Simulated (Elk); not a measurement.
**Bonding profile in BaZn**

```
Ba Zn
1.0
     4.07851    0.00000    0.00000
     0.00000    4.07851    0.00000
     0.00000    0.00000    4.07851
Ba Zn
1 1
Direct
  0.00000 0.00000 0.00000
  0.50000 0.50000 0.50000
```

Atom numbers follow the list: Ba1, Zn2.

The conventional cell has a = 4.079 Å, b = 4.079 Å, c = 4.079 Å, α = 90.00°, β = 90.00°, γ = 90.00°. Ba (atom 1) has 8 Zn at 3.53 Å as nearest neighbours. Zn (atom 2) is surrounded by 8 Ba at 3.53 Å.

Structure from Materials Project entry mp-902 (possibly hypothetical), not relaxed further.

No spin–orbit coupling, which matters for the heavy atoms here.

The calculation used Elk 11.2.3 with local patches, DFT, PBE, all-electron APW+lo, Dirac cores, scalar-relativistic bands.

Settings: a Γ-centred 7×7×7 k mesh, Fermi–Dirac smearing of 0.0272 eV, R·Kmax = 8 on the mean sphere radius, lmax = 10, no spin polarisation; Elk's stock basis has no local orbital for empty d or f shells, so empty levels can lie too high; no run of a second program bears this one out, and levels, gaps and moments can depend on Elk's basis and start.

The line runs from the nucleus of Ba1 to its nearest neighbour, Zn2 or a periodic image of it, 3.532 Å away.

Sphere radii: Ba 2.80, Zn 2.40 bohr.

The ELF can kink where the line crosses a sphere's surface.

Rows next to the minimum are withheld:

| x (Å) | density (e/Å³) | ELF |
| --- | --- | --- |
| 0.120 | 858 | 0.72 |
| 0.359 | 37.7 | 0.77 |
| 0.599 | 4.49 | 0.28 |
| 0.838 | 1.49 | 0.61 |
| 1.078 | 0.613 | 0.74 |
| 1.317 | 0.239 | 0.42 |
| 2.275 | 0.156 | 0.30 |
| 2.514 | 0.304 | 0.20 |
| 2.754 | 0.925 | 0.21 |
| 2.993 | 5.53 | 0.55 |
| 3.233 | 41.3 | 0.73 |

(1) What are the place and value of the density minimum between the two nuclei?

## Answers

(1) 0.087 e/Å³, about 1.80 Å from Ba1, where the ELF is 0.13.

The Elk run behind this (2 atoms in its input) took 36 s (wall time) on one thread (processor not recorded).
